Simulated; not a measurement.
The system is TiMo.

```
CELL_PARAMETERS angstrom
1.59357 -2.36042 0.00000
1.59357 2.36042 0.00000
0.00000 0.00000 4.25072
ATOMIC_POSITIONS crystal
Mo 0.00000 0.00000 0.00000
Ti 0.50000 0.50000 0.50000
```

The cell comes from a database or a generator and needn't be the stable form of this composition.

| Item | Value |
| --- | --- |
| Program | unnamed code |
| Task | relaxation of cell and atoms |
| Functional | PBE0 |
| Potentials or basis | built-in PAW |
| Cutoff | 420 eV (not typed: the program's choice for these potentials) |
| k mesh | 5 × 5 × 3 |
| Occupations | fermi-dirac, width 0.05 eV |
| Spin | no spin polarisation |

At the start: volume 15.99 Å³/atom.

Problem. Where does the relaxation end?

Solution. It ends after 8 steps and the volume is 15.56 Å³/atom (-2.7 %); space group Cmmm (No. 65, to 0.05 Å).

The path:
```tsv
step	energy change (eV)	largest force (eV/Å)	volume (Å³)
1	0.0000	0.0000	31.98
2	-0.0135	0.0000	31.22
3	-0.0140	0.0000	31.19
4	-0.0142	0.0000	31.19
5	-0.0219	0.0000	31.20
6	-0.0267	0.0000	31.10
7	-0.0273	0.0000	31.13
8	-0.0270	0.0000	31.13
```

Final structure:
```
Mo Ti
1.0
     1.59081   -2.37302    0.00000
     1.59081    2.37302    0.00000
     0.00000    0.00000    4.12285
Mo Ti
1 1
Direct
  0.00000 0.00000 0.00000
  0.50000 0.50000 0.50000
```

Caveat: the k mesh is coarse (spacing up to 0.49 Å⁻¹), so the values aren't converged, least of all with exact exchange; the plane-wave basis is chosen anew once the cell has moved, so the energies of steps on either side of that aren't comparable; the PAW data sets come from PBE, with cores solved anew for the run's functional, which leaves a small shift of forces and pressure.

Run time: the PBE0 cell relaxation behind this (2 atoms in its input) needed 1.8 min of wall time on one NVIDIA H100 GPU, with 2 threads of AMD EPYC 7R13 (Zen 3). The host was shared with other jobs. The program was a development build.
